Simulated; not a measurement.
The system is Mg2Ge.

```
CELL_PARAMETERS angstrom
0.00000 3.18900 3.18900
3.18900 0.00000 3.18900
3.18900 3.18900 0.00000
ATOMIC_POSITIONS crystal
Ge 0.00000 0.00000 0.00000
Mg 0.75000 0.75000 0.75000
Mg 0.25000 0.25000 0.25000
```

Base run:

```yaml
Program: an electronic-structure code
Functional: PBE
Potentials_or_basis: built-in PAW
Cutoff: "420 eV (not typed: the program's choice for these potentials)"
k_mesh: 7 × 7 × 7
Occupations: fermi-dirac, width 0.05 eV
Spin: no spin polarisation
```

Its results: band gap on the k mesh 0.28 eV, indirect (least direct gap 1.06 eV); pressure 1.0 GPa.

**Question.** The run is repeated on the same cell with these changes: functional from PBE to LDA. What comes out?

**Answer.** Band gap on the k mesh 0.27 eV, indirect (least direct gap 0.91 eV); pressure -2.3 GPa.

LDA binds more tightly than PBE, so the same cell stands under less pressure.

Caveats: the k mesh misses the band edges, so the gap on the mesh is wider than the one along the path; the PAW data sets come from PBE, with cores solved anew for the run's functional, which leaves a small shift of forces and pressure (some runs).

Wall times with 3 atoms in the input: PBE band structure, 5.1 s; LDA band structure, 7.5 s. They ran on 2 threads of Arm Neoverse N1. The times give a sense of scale, and aren't a controlled comparison. The hosts were shared with other jobs. The program was a development build.
